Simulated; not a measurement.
# Sr₂BIN₂ — 87Sr NMR of the central transition

Cell: a COD entry, its atoms then relaxed with PBE in this cell.

Space group P2_1/m (No. 11); a = 10.2840, b = 4.2240, c = 13.2460 Å, β = 90.87°.

| site | Wyckoff | site symmetry | x | y | z |
| --- | --- | --- | --- | --- | --- |
| Sr1 | 2e | m | 0.6037 | 0.2500 | 0.8260 |
| Sr3 | 2e | m | 0.0765 | 0.2500 | 0.9035 |
| Sr5 | 2e | m | 0.1947 | 0.2500 | 0.3848 |
| Sr7 | 2e | m | 0.6499 | 0.2500 | 0.3690 |
| B9 | 2e | m | 0.5826 | 0.2500 | 0.6041 |
| B11 | 2e | m | 0.1612 | 0.2500 | 0.1475 |
| I13 | 2e | m | 0.6525 | 0.2500 | 0.0950 |
| I15 | 2e | m | 0.0780 | 0.2500 | 0.6418 |
| N17 | 2e | m | 0.6959 | 0.2500 | 0.5542 |
| N19 | 2e | m | 0.2702 | 0.2500 | 0.2058 |
| N21 | 2e | m | 0.4755 | 0.2500 | 0.6613 |
| N23 | 2e | m | 0.0520 | 0.2500 | 0.0906 |

One atom of each set is listed.

Computed with an electronic-structure code: DFT, PBE, plane waves and PAW, scalar-relativistic, 420 eV cutoff, Γ-centred 3×7×2 k-points, Fermi–Dirac smearing 0.02 eV.

87Sr has I = 9/2 and Q = 305.0 mb (Pyykkö 2018); at 21.1 T its Larmor frequency is ν₀ = 39.1 MHz. Only the quadrupole interaction is simulated: positions count from each site's isotropic chemical shift, and shift anisotropy, dipolar and J coupling are left out.

(1) What does the 87Sr spectrum (static powder) show for each site?

Answers

(1) 

```
site                                                                 first shell  C_Q (MHz)     η  P_Q (MHz)  δ_QIS (ppm)  breadth (kHz)
 Sr1             3 N at 2.52–2.53 Å, 3 I at 3.55–3.59 Å; also 3 B at 2.94–3.23 Å      -46.0  0.99       52.9        -2553            748
 Sr3  3 N at 2.49 Å, 3 I at 3.47–3.50 Å; also 3 B at 3.29–3.33 Å, 2 Sr at 3.69 Å      -49.7  0.92       56.3        -2881            843
 Sr5             3 N at 2.51–2.52 Å, 3 I at 3.52–3.63 Å; also 3 B at 3.12–3.16 Å       52.7  0.71       56.9        -2947            844
 Sr7             3 N at 2.49–2.50 Å, 3 I at 3.51–3.63 Å; also 3 B at 3.20–3.21 Å       71.0  0.40       72.9        -4844           1272
```

δ_QIS = −(ν_Q²/30ν₀²)[I(I+1) − 3/4](1 + η²/3) × 10⁶ ppm with ν_Q = 3|C_Q|/[2I(2I−1)]; it falls as 1/B₀² in ppm, and the breadth as 1/B₀ in kHz.

Without spin–orbit coupling the gradients at and beside I can be off by some per cent, at some sites by more.

Run time: the run behind this (24 atoms in its input) took 5.5 min of wall time on one thread of Arm Neoverse V2. Command: `dft run input.yaml --threads 1 --pin off --max-ram 3072MiB --backend cpu --events-out ev --progress --plain --runs-dir out`. The host was shared, so the time is rough. The program was a development build.
